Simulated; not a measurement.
## SCF settings and convergence: LaNiO3

We look at LaNiO3: a measured crystal structure (space group R-3c), with 10 atoms per cell. Source: COD entry 2104129; it may be a high-temperature, high-pressure or metastable form.

```
CELL_PARAMETERS angstrom
2.72805 1.57504 4.38107
-2.72805 1.57504 4.38107
0.00000 -3.15008 4.38107
ATOMIC_POSITIONS crystal
La 0.25000 0.25000 0.25000
La 0.75000 0.75000 0.75000
Ni 0.00000 0.00000 0.00000
Ni 0.50000 0.50000 0.50000
O 0.80010 0.69990 0.25000
O 0.25000 0.80010 0.69990
O 0.69990 0.25000 0.80010
O 0.19990 0.30010 0.75000
O 0.75000 0.19990 0.30010
O 0.30010 0.75000 0.19990
```

Atoms are numbered from 1 in the order listed.

Level of theory: DFT, PBE, PAW, plane waves, scalar-relativistic.

```
Plane-wave cutoff : 420 eV
k-point mesh      : 4×4×4 (Γ-centred)
Occupations       : Fermi–Dirac smearing, 0.02 eV
Spin              : collinear, starting moments Ni3 2.00, Ni4 -2.00 μB
```

Moments by site are taken inside atomic spheres; the rest lies between them.

The starting density is a sum of atomic densities. β is the mixing step of the charge; the magnetisation has a step of its own, which the program sets unless it is named.

A semilocal functional without U tends to delocalise d and f electrons, and can give a metal where the real compound is an insulator. Only one magnetic start was run, with no search, so the state need not be the lowest.

The run was started with:
```sh
dft run input.yaml --threads 2 --pin off --max-ram 5120MiB --backend cpu --events-out ev --progress --plain --runs-dir out
```

Machine: 2 threads of Arm Neoverse V1, with other jobs on the host.

One run per row. The search for lower states is off throughout, and rows that name a mixer don't switch to direct minimisation unless they say so. “A, then B” is a new run with the settings A changed by B. Counts include iterations that the program adds to test a close or to solve more bands, and some failed runs stop two short of their limit.

| settings | iteration limit | outcome | wall time (s) | result against the default run |
| --- | --- | --- | --- | --- |
| default SCF settings | default | converged in 21 iterations | 18 | reference |
| direct minimisation | 150 | converged in 17 iterations | 60 | a free energy 0.9 meV/atom lower, forces change by up to 0.001 eV/Å, moments Ni3 -0.17, Ni4 -0.17 μB against Ni3 0.00, Ni4 0.00 |
| iteration limit 12 | 12 | not converged after 12 iterations | 7.9 | cut off early |
| iteration limit 12, then iteration limit raised to 200 | 200 | converged in 21 iterations | 13 | the same free energy |
| k-point mesh 2x2x2 | 80 | converged in 16 iterations | 3.6 | free energy shifted by -18.8 meV/atom, forces change by up to 0.084 eV/Å, pressure 2.2 GPa against 2.0 |
| linear mixing, β 0.3, no preconditioner | 80 | not converged after 80 iterations | 130 | diverges |
| linear mixing, β 0.3, no preconditioner, then mixing history raised to 8 | 80 | converged in 25 iterations | 16 | the same free energy |
| linear mixing, β 0.3, no preconditioner, then Kerker preconditioner added | 80 | not converged after 80 iterations | 86 | cycles |
| linear mixing, β 0.3, no preconditioner, then a switch to direct minimisation allowed after 20 iterations, with a limit of 80 | 80 | converged in 48 iterations | 180 | a free energy 2.8 meV/atom lower (another state), forces change by up to 0.030 eV/Å, pressure 2.5 GPa against 2.0, moments Ni3 -0.56, Ni4 -0.56 μB against Ni3 0.00, Ni4 0.00 |
| linear mixing, β 0.3, no preconditioner, then β lowered to 0.075 | 80 | not converged after 80 iterations | 28 | slow |
| Fermi–Dirac width 0.01 eV, no switch to direct minimisation | 80 | converged in 21 iterations | 13 | free energy shifted by +0.3 meV/atom, zero-width estimate unchanged, forces change by up to 0.001 eV/Å |
| Broyden, β 0.7, preconditioner Kerker scaled by the density of states | 80 | converged in 29 iterations | 19 | the same free energy |
| linear mixing, β 1.0, Kerker | 80 | not converged after 80 iterations | 270 | cycles |
| linear mixing, β 1.0, Kerker, then a switch to direct minimisation allowed after 20 iterations, with a limit of 80 | 80 | converged in 62 iterations | 290 | a free energy 0.9 meV/atom lower, forces change by up to 0.001 eV/Å, moments Ni3 0.17, Ni4 0.17 μB against Ni3 0.00, Ni4 0.00 |
| linear mixing, β 1.0, Kerker, then mixing history raised to 8 | 80 | converged in 29 iterations | 21 | the same free energy |
| linear mixing, β 1.0, Kerker, then β lowered to 0.25 | 80 | not converged after 80 iterations | 41 | slow |
| linear mixing, β 1.0, Kerker, then preconditioner removed | 80 | cut off at the time limit after 65 iterations | 540 | cycles |
| Broyden, β 0.1, history 16, no preconditioner | 80 | converged in 29 iterations | 18 | the same free energy |
| Anderson, β 0.5, history 4, no preconditioner | 80 | converged in 43 iterations | 30 | a free energy 0.9 meV/atom lower, forces change by up to 0.001 eV/Å, moments Ni3 -0.17, Ni4 -0.17 μB against Ni3 0.00, Ni4 0.00 |
| Methfessel–Paxton smearing, width 0.05 eV | 80 | converged in 20 iterations | 13 | free energy shifted by +0.4 meV/atom, zero-width estimate unchanged |

With the default settings (MSR1 mixing, preconditioner Kerker) the run converges, non-magnetic, no gap on the k-mesh. At the default threshold and band count the same state takes 21 iterations at best (“default SCF settings”) and 29 at worst (“Broyden, β 0.1, history 16, no preconditioner”). 7 of 20 runs gave no result.
